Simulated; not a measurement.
A plane-wave DFT run (scalar-relativistic PAW potentials unless the input names others): input and command.

```yaml
crystal:
  lattice:
    - [12.084847946, 0.0, 0.0]
    - [0.0, -12.084847946, 0.0]
    - [-6.042423973, 6.042423973, -9.7028459237]
  atoms:
    - { symbol: Co, position: [0.875, 0.125, 0.25], spin: 3.0 }
    - { symbol: Ge, position: [0.8762572398, 0.1247143592, 0.7515199108] }
    - { symbol: Ge, position: [0.3767067723, 0.1267067723, 0.2534135447] }
    - { symbol: Ge, position: [0.3731944484, 0.1237427602, 0.7484800892] }
    - { symbol: Ge, position: [0.8732932277, 0.6232932277, 0.2465864553] }
    - { symbol: Ge, position: [0.8752856408, 0.6247373289, 0.7484800892] }
    - { symbol: Ge, position: [0.375, 0.625, 0.25] }
    - { symbol: Ge, position: [0.3752626711, 0.6268055516, 0.7515199108] }
    - { symbol: Ge, position: [0.0002121378, 0.4989235392, 0.4969906942] }
    - { symbol: Ge, position: [-2.49959e-05, 0.5009877092, -0.000547434] }
    - { symbol: Ge, position: [0.4990122908, 0.5005224381, 0.500547434] }
    - { symbol: Ge, position: [0.4994775619, 0.4984648568, -0.000547434] }
    - { symbol: Ge, position: [-0.0032214436, 0.998067155, 0.4969906942] }
    - { symbol: Ge, position: [0.001932845, 0.9997878622, 1.0030093058] }
    - { symbol: Ge, position: [0.5015351432, 1.0000249959, 0.500547434] }
    - { symbol: Ge, position: [0.5010764608, 1.0032214436, 0.0030093058] }
    - { symbol: Se, position: [0.9407644296, 0.1790959266, 0.1391554445] }
    - { symbol: Se, position: [0.9369622822, 0.1792058613, 0.6247189705] }
    - { symbol: Se, position: [0.4414567265, 0.1842532349, 0.1306526545] }
    - { symbol: Se, position: [0.4345881224, 0.1786102105, 0.6227212967] }
    - { symbol: Se, position: [0.9329796451, 0.6798354878, 0.1209514092] }
    - { symbol: Se, position: [0.9370638737, 0.6788270926, 0.6219209] }
    - { symbol: Se, position: [0.4390528219, 0.6792252557, 0.1255839148] }
    - { symbol: Se, position: [0.4389795867, 0.6819423686, 0.6273434489] }
    - { symbol: Se, position: [0.8213897895, 0.3118668257, 0.8772787033] }
    - { symbol: Se, position: [0.8209040734, 0.3016089851, 0.3608445555] }
    - { symbol: Se, position: [0.3180576314, 0.3116361377, 0.8726565511] }
    - { symbol: Se, position: [0.3201645122, 0.3120282359, 0.3790485908] }
    - { symbol: Se, position: [0.8207941387, 0.8122433118, 0.8752810295] }
    - { symbol: Se, position: [0.8157467651, 0.8108040719, 0.3693473455] }
    - { symbol: Se, position: [0.3211729074, 0.8151429737, 0.8780791] }
    - { symbol: Se, position: [0.3207747443, 0.8134689071, 0.3744160852] }
    - { symbol: Se, position: [0.0399404821, 0.0592355704, 0.3608445555] }
    - { symbol: Se, position: [0.0569061926, 0.0629361263, 0.8780791] }
    - { symbol: Se, position: [0.5588840786, 0.0670203549, 0.3790485908] }
    - { symbol: Se, position: [0.5544868908, 0.0630377178, 0.8752810295] }
    - { symbol: Se, position: [0.0536005804, 0.5585432735, 0.3693473455] }
    - { symbol: Se, position: [0.0545989196, 0.5610204133, 0.8726565511] }
    - { symbol: Se, position: [0.5536413409, 0.5609471781, 0.3744160852] }
    - { symbol: Se, position: [0.5558889138, 0.5654118776, 0.8772787033] }
    - { symbol: Se, position: [0.1877566882, 0.4455131092, 0.6247189705] }
    - { symbol: Se, position: [0.1865310929, 0.4463586591, 0.1255839148] }
    - { symbol: Se, position: [0.6881331743, 0.4441110862, 0.6227212967] }
    - { symbol: Se, position: [0.6879717641, 0.4411159214, 0.1209514092] }
    - { symbol: Se, position: [0.1848570263, 0.9430938074, 0.6219209] }
    - { symbol: Se, position: [0.1891959281, 0.9463994196, 0.1306526545] }
    - { symbol: Se, position: [0.6883638623, 0.9454010804, 0.6273434489] }
    - { symbol: Se, position: [0.6983910149, 0.9600595179, 0.1391554445] }
  host:
    lattice:
      - [-3.0212119865, 3.0212119865, 4.8514229619]
      - [3.0212119865, -3.0212119865, 4.8514229619]
      - [3.0212119865, 3.0212119865, -4.8514229619]
    atoms:
      - { symbol: Ge, position: [0.75, 0.25, 0.5] }
      - { symbol: Ge, position: [0.0, 0.0, 0.0] }
      - { symbol: Se, position: [0.6400250777, 0.625, 0.5150250777] }
      - { symbol: Se, position: [0.375, 0.8900250777, 0.0150250777] }
      - { symbol: Se, position: [0.875, 0.3599749223, 0.9849749223] }
      - { symbol: Se, position: [0.1099749223, 0.125, 0.4849749223] }
total_charge: 1
basis:
  ecutwfc: "80 eV"
  xc_grid: 2
kpoints:
  mp_grid: { grid: [2, 2, 2], shift: [0.0, 0.0, 0.0] }
hamiltonian:
  xc: pbe
scf:
  occupations: { method: gaussian, width: 0.01 }
  max_iter: 50
output:
  forces: true
  eigenvalues: true
magnetization:
  spin_polarized: true
```

```bash
dft run input.yaml --threads 4 --pin off --max-ram 10240MiB --backend cpu --events-out ev --progress --plain --runs-dir out
```

Abridged log:
```
Basis set: ecut = 80 eV, 2319 PW (Γ), exchange–correlation on 72×72×80 points (8 copies of the dense FFT grid, shifted against one another)
Bands: 445, of which v1, the nominal top of the filled ones, is band 369 counted from 1 (368 counted from 0)
Symmetry: 4 space group operations
k-points: 4 of 8
SCF iter   1: F=—  HF=-233748.544562 eV  |F-HF|=—  |Δ(HF+E_count)|=         —  Δρ=5.71e-1 (↑5.71e-1 ↓5.52e-1) dr2=9.97e3  dr2_m=1.66e1  M=0.635 μB ∫|m|=1.199 μB  β_m=0.30  ethr=3.10e-3  ⟨swp⟩=4.1  Hψ=12610  notcnv=0  defer=78
Mixer restart at iter 1: flushing history
SCF iter   2: F=—  HF=-229218.492220 eV  |F-HF|=—  |Δ(HF+E_count)|=    4.53e3  Δρ=3.70e-1 (↑3.70e-1 ↓3.53e-1) dr2=3.98e3  dr2_m=8.21e0  M=0.736 μB ∫|m|=1.102 μB  β_m=0.54  ethr=3.10e-3  ⟨swp⟩=3.4  Hψ=8867  notcnv=0  defer=522
SCF iter   3: F=—  HF=-225850.550988 eV  |F-HF|=—  |Δ(HF+E_count)|=    3.37e3  Δρ=1.25e-1 (↑1.25e-1 ↓1.25e-1) dr2=2.80e3  dr2_m=1.81e-1  M=1.224 μB ∫|m|=1.320 μB  β_m=0.42  ethr=3.10e-3  ⟨swp⟩=18.2  Hψ=27143  notcnv=0  defer=510
SCF iter   4: F=—  HF=-225664.858765 eV  |F-HF|=—  |Δ(HF+E_count)|=    1.86e2  Δρ=8.39e-2 (↑8.39e-2 ↓8.29e-2) dr2=2.10e3  dr2_m=1.03e-1  M=0.500 μB ∫|m|=0.610 μB  β_m=0.30  ethr=3.10e-3  ⟨swp⟩=13.4  Hψ=24669  notcnv=0  defer=539
SCF iter   5: F=—  HF=-225449.885754 eV  |F-HF|=—  |Δ(HF+E_count)|=    2.15e2  Δρ=5.52e-2 (↑5.52e-2 ↓5.44e-2) dr2=4.40e2  dr2_m=5.43e-2  M=0.002 μB ∫|m|=0.369 μB  β_m=0.30  ethr=3.10e-3  ⟨swp⟩=16.6  Hψ=18078  notcnv=0  defer=526
SCF iter   6: F=—  HF=-225420.400572 eV  |F-HF|=—  |Δ(HF+E_count)|=    2.95e1  Δρ=4.34e-2 (↑4.34e-2 ↓4.30e-2) dr2=3.11e2  dr2_m=2.96e-2  M=0.680 μB ∫|m|=0.824 μB  β_m=0.27  ethr=3.10e-3  ⟨swp⟩=14.0  Hψ=15752  notcnv=0  defer=517
SCF iter   7: F=—  HF=-225418.149501 eV  |F-HF|=—  |Δ(HF+E_count)|=    2.25e0  Δρ=3.68e-2 (↑3.67e-2 ↓3.68e-2) dr2=3.19e2  dr2_m=1.14e-2  M=0.076 μB ∫|m|=0.514 μB  β_m=0.20  ethr=3.10e-3  ⟨swp⟩=12.1  Hψ=14840  notcnv=0  defer=532
SCF iter   8: F=—  HF=-225399.310953 eV  |F-HF|=—  |Δ(HF+E_count)|=    1.88e1  Δρ=2.31e-2 (↑2.28e-2 ↓2.31e-2) dr2=9.58e1  dr2_m=6.71e-3  M=0.395 μB ∫|m|=0.740 μB  β_m=0.26  ethr=3.10e-3  ⟨swp⟩=10.1  Hψ=10100  notcnv=0  defer=477
   ...
SCF iter  42: F=—  HF=-225415.005031 eV  |F-HF|=—  |Δ(HF+E_count)|=   3.10e-5  Δρ=8.43e-5 (↑3.92e-5 ↓8.43e-5) dr2=1.15e-4  dr2_m=3.68e-5  M=32.488 μB ∫|m|=39.948 μB  β_m=0.64  ethr=1.06e-9  ⟨swp⟩=5.8  Hψ=6576  notcnv=0  defer=503
SCF iter  43: F=—  HF=-225415.005056 eV  |F-HF|=—  |Δ(HF+E_count)|=   2.55e-5  Δρ=7.55e-5 (↑3.45e-5 ↓7.55e-5) dr2=8.66e-5  dr2_m=3.01e-5  M=32.489 μB ∫|m|=39.949 μB  β_m=0.80  ethr=1.06e-9  ⟨swp⟩=4.5  Hψ=5820  notcnv=0  defer=503
SCF iter  44: F=—  HF=-225415.005101 eV  |F-HF|=—  |Δ(HF+E_count)|=   4.53e-5  Δρ=5.37e-5 (↑2.44e-5 ↓5.37e-5) dr2=5.22e-5  dr2_m=1.51e-5  M=32.489 μB ∫|m|=39.950 μB  β_m=0.64  ethr=1.06e-9  ⟨swp⟩=4.5  Hψ=6377  notcnv=0  defer=503
SCF iter  45: F=—  HF=-225415.005099 eV  |F-HF|=—  |Δ(HF+E_count)|=   2.78e-6  Δρ=5.49e-5 (↑2.57e-5 ↓5.49e-5) dr2=4.30e-5  dr2_m=1.61e-5  M=32.490 μB ∫|m|=39.950 μB  β_m=0.82  ethr=1.06e-9  ⟨swp⟩=5.0  Hψ=5145  notcnv=0  defer=502
SCF iter  46: F=—  HF=-225415.005135 eV  |F-HF|=—  |Δ(HF+E_count)|=   3.66e-5  Δρ=2.80e-5 (↑1.35e-5 ↓2.80e-5) dr2=1.29e-5  dr2_m=4.29e-6  M=32.490 μB ∫|m|=39.951 μB  β_m=0.86  ethr=1.06e-9  ⟨swp⟩=4.6  Hψ=6629  notcnv=0  defer=501
SCF iter  47: F=—  HF=-225415.005147 eV  |F-HF|=—  |Δ(HF+E_count)|=   1.20e-5  Δρ=5.53e-6 (↑3.41e-6 ↓5.53e-6) dr2=5.84e-6  dr2_m=1.02e-7  M=32.490 μB ∫|m|=39.952 μB  β_m=0.61  ethr=1.06e-9  ⟨swp⟩=5.1  Hψ=7451  notcnv=0  defer=501
SCF iter  48: F=—  HF=-225415.005147 eV  |F-HF|=—  |Δ(HF+E_count)|=   1.71e-7  Δρ=1.65e-6 (↑1.50e-6 ↓1.65e-6) dr2=9.55e-8  dr2_m=2.48e-8  M=32.489 μB ∫|m|=39.952 μB  β_m=0.59  ethr=7.91e-10  ⟨swp⟩=8.6  Hψ=14701  notcnv=0
SCF iter  49: F=-225415.005147 eV  HF=-225415.005147 eV  |F-HF|=4.49e-8  |Δ(HF+E_count)|=   1.68e-8  Δρ=9.97e-7 (↑5.76e-7 ↓9.97e-7) dr2=5.48e-8  dr2_m=3.84e-9  M=32.489 μB ∫|m|=39.952 μB  ethr=1.29e-11  ⟨swp⟩=1.0  Hψ=7795  notcnv=0
Error: refused after 49 iterations: one_centre_occupation = 2.28e0 (threshold 2.00e0); read on the Co atom at site 0 (counted from 0), in its partial waves of l = 1. The loop had accepted its state. The figure is how many electrons the atom's PAW partial-wave expansion lays in one spin orbital inside its sphere. Of a state that the partial waves describe, at an atom whose sphere does not reach far into another's, it is at most what a level can hold: about one, and more with the corrected tetrahedra; the threshold leaves room over one. Most likely the run has filled a ghost state, a level that  ...
```

Task: Find the fault.

Result: The fault is a cutoff far too low (basis.ecutwfc: 420 → "80 eV", the first being the value of the sound run). Setting it back cures it. The log, from which this was withheld above, says: «Warning: basis.ecutwfc = 80 eV is below the records' recommended 420 eV, and the density's cutoff is lower with it unless basis.ecutrho_ratio is high enough to keep the records' density cutoff: compare with a run at a higher cutoff» The SCF loop closed, but the program refused the state that it reached. A reference run on usual settings, whose relaxation ended at this geometry, converged, and the end of its own relaxation has largest force 0.016 eV/Å, no gap on the mesh.

The run took 56 s on 4 threads of AMD EPYC 9R45 96-Core Processor (Zen 5) (shared host), peak memory 1.8 GiB.